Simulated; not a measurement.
**MgZnO2: computed properties**

All numbers below come from DFT PBE, scalar-relativistic, plane waves, PAW.

Settings: cutoff 420 eV, Γ-centred mesh 9×9×6 on the computed 4-atom cell, Gaussian smearing of 0.02 eV; no spin polarisation.

The structure is relaxed at this level of theory with its symmetry kept. Whether it is the stable form of this composition wasn't checked.

Symmetry: P3m1, No. 156, trigonal system. The conventional cell has a = 3.299 Å, b = 3.299 Å, c = 5.203 Å, α = 90.00°, β = 90.00°, γ = 120.00°. Mg (site symmetry 3m) is surrounded by 4 O at 1.99 to 2.01 Å. Zn (site symmetry 3m) has 4 O at 2.00 to 2.01 Å as nearest neighbours. O (site symmetry 3m) has 1 Mg at 2.01 Å and 3 Zn at 2.01 Å as nearest neighbours. Around O (site symmetry 3m) lie 3 Mg at 1.99 Å and 1 Zn at 2.00 Å.

| Item | Value |
| --- | --- |
| Volume per atom | 12.26 Å³ |
| Formation energy from the elements' standard states (uncorrected) | -2.026 eV/atom |
| Kohn–Sham band gap | 1.73 eV, direct at Γ |
| Löwdin character of the top 1 eV of the valence band | O 2p 80 %, Zn 3d 17 % |
| Löwdin character of the lowest 1 eV of the conduction band | Zn 4s 35 %, Mg 3s 24 %, O 2s 22 %, O 2p 16 % |
| Electron masses at the edge by Cartesian direction of the standard setting (m_e; degenerate bands sorted by energy; no spin-orbit coupling) | x: 0.24; y: 0.24; z: 0.26 |
| Hole masses at the edge by Cartesian direction of the standard setting (m_e; degenerate bands sorted by energy; no spin-orbit coupling) | x: 2.2, 0.29; y: 2.2, 0.29; z: 12, 12 |
| Electronic dielectric constant xx, yy, zz of the standard setting (independent particles) | 3.9, 3.9, 3.9 |
| Bader charges (e) | Mg (1 in the cell) 1.71, Zn (1 in the cell) 1.19, O (1 in the cell) -1.33, O (1 in the cell) -1.56 |

An odd mesh misses points on the zone edge, so a gap read on it can be too wide.

Cost: 14 of the runs behind this (inputs of 2 to 4 atoms) took 5.3 s to 2.5 min of wall time each (median 31 s), on one thread of Arm Neoverse V2 (where recorded). For example: PBE cell relaxation, 28 s; PBE fixed-volume relaxation (7 runs), 24 s to 1.7 min each; PBE single point, 53 s. Launch command of the longest: `dft run input.yaml --threads 1 --pin off --max-ram 2560MiB --backend cpu --events-out ev --progress --plain --runs-dir out`. This isn't a like-for-like benchmark. Some hosts were shared, and the program was a development build.
